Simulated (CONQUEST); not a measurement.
The system is TiPbO3.

```
CELL_PARAMETERS angstrom
3.96905 0.00000 0.00000
0.00000 3.96905 0.00000
0.00000 0.00000 3.96905
ATOMIC_POSITIONS crystal
Pb 0.00000 0.00000 0.00000
Ti 0.50000 0.50000 0.50000
O 0.50000 0.50000 0.00000
O 0.00000 0.50000 0.50000
O 0.50000 0.00000 0.50000
```

Measurements of this composition are mostly on another form, of space group No. 99.

```yaml
Program: CONQUEST 1.3
Task: single point
Functional: PBE
Potentials_or_basis: PseudoDojo NC PBE, DZP, grid cutoff 150 Ha
k_mesh: 7 × 7 × 7
Occupations: fermi-dirac, width 0.05 eV
Spin: no spin polarisation
```

On this cell: pressure 1.0 GPa; largest force zero by symmetry; band gap on the k mesh 1.76 eV, indirect (least direct gap 1.78 eV).

The same run follows on a disturbed copy (atoms moved at random, drawn with an rms of 0.05 Å):

```
Pb Ti O
1.0
     3.96905    0.00000    0.00000
     0.00000    3.96905    0.00000
     0.00000    0.00000    3.96905
Pb Ti O
1 1 3
Direct
  0.99525 0.99342 0.99252
  0.51467 0.50385 0.49605
  0.50395 0.50593 0.00423
  0.98980 0.49524 0.49741
  0.50542 0.99824 0.49560
```

Question: What changes?

Answer: The energy moves by +5.1 meV/atom; pressure 1.8 GPa; largest force 0.503 eV/Å; band gap on the k mesh 1.81 eV, indirect (least direct gap 1.83 eV).

Forces in eV/Å, atoms in the order of the input:
```
Pb   0.129  0.084  0.054
Ti  -0.115 -0.066 -0.080
O   -0.256 -0.114 -0.298
O    0.472  0.065  0.159
O   -0.271  0.054  0.185
```

Stress tensor (GPa, compression positive):
```
 2.75  0.11  0.01
 0.11  1.24 -0.10
 0.01 -0.10  1.26
```

The forces don't sum to zero, so they hold noise of the program's grid.

Caveats: spin-orbit coupling is left out, which as a rule narrows the gap of such compounds by several tenths of an eV; an odd mesh through Γ misses points on the zone boundary, where band edges often lie; the basis of atomic orbitals isn't converged, which shifts pressures, moduli and gaps.

Cost: of two timed runs behind this (PBE single point), the shorter took 1.9 min of wall time and the longer 2.2 min, on one thread of AMD EPYC 9R45 (Zen 5). Launch command: `OMP_NUM_THREADS=1 Conquest`. The hosts were shared with other jobs, which can slow a run.
